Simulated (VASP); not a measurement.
Wanted: the native input for a VASP 6.6.1 run.

```
Task                   : single point
Functional             : r2SCAN
Potentials or basis    : VASP PAW PBE potentials, release 64 (Ca_sv, F)
Cutoff                 : 520 eV
k mesh                 : 8 × 8 × 8
Occupations            : gaussian, width 0.05 eV
Spin                   : no spin polarisation
Dipole correction      : no
Further INCAR settings : ALGO = Normal; EDIFF = 1e-06; NBANDS = 19
```

Crystal: CaF2.

```
Ca F
1.0
     0.00000    2.73125    2.73125
     2.73125    0.00000    2.73125
     2.73125    2.73125    0.00000
Ca F
1 2
Direct
  0.00000 0.00000 0.00000
  0.26831 0.23169 0.23169
  0.76831 0.73169 0.73169
```

The cell isn't the ideal one: all F atoms moved -0.100 Å, as atom 2 along Cartesian [1 0 0].

The input as run:

POSCAR

```
CaF2
1.0
    0.0000000000      2.7312500000      2.7312500000
    2.7312500000      0.0000000000      2.7312500000
    2.7312500000      2.7312500000      0.0000000000
Ca F
1 2
Direct
    0.0000000000      0.0000000000      0.0000000000
    0.2683066362      0.2316933638      0.2316933638
    0.7683066362      0.7316933638      0.7316933638
```

INCAR.step1

```
SYSTEM = CaF2
ALGO = Normal
EDIFF = 1E-4
ENCUT = 520
GGA = PE
ISMEAR = 0
LASPH = .True.
LCHARG = .False.
LREAL = .False.
LWAVE = .True.
NBANDS = 19
NELM = 100
PREC = Accurate
SIGMA = 0.05
```

INCAR.step2

```
SYSTEM = CaF2
ALGO = Normal
EDIFF = 1E-6
ENCUT = 520
ISIF = 2
ISMEAR = 0
ISTART = 1
LASPH = .True.
LCHARG = .False.
LMIXTAU = .True.
LREAL = .False.
LWAVE = .False.
METAGGA = R2SCAN
NBANDS = 19
NELM = 100
PREC = Accurate
SIGMA = 0.05
```

KPOINTS

```
k-points
0
Gamma
  8 8 8
  0 0 0
```

Potentials or basis: VASP PAW PBE potentials, release 64 (Ca_sv, F).

Launch:

```console
$ cat potpaw_PBE.64/Ca_sv/POTCAR potpaw_PBE.64/F/POTCAR > POTCAR
$ cp INCAR.step1 INCAR
$ mpirun -np 1 vasp_std > vasp.out
$ cp INCAR.step2 INCAR
$ mpirun -np 1 vasp_std > vasp.out
```

It gave:

```
Pressure               : -0.1 GPa
Largest force          : 0.516 eV/Å
Band gap on the k mesh : 7.92 eV, indirect (least direct gap 8.20 eV)
```

Caveat: the PAW data sets were made with another functional, which shifts forces and pressure a little.

Run time: 84 s on 1 thread of Intel(R) Xeon(R) 6975P-C (Granite Rapids), on a shared host, peak memory 0.19 GiB.
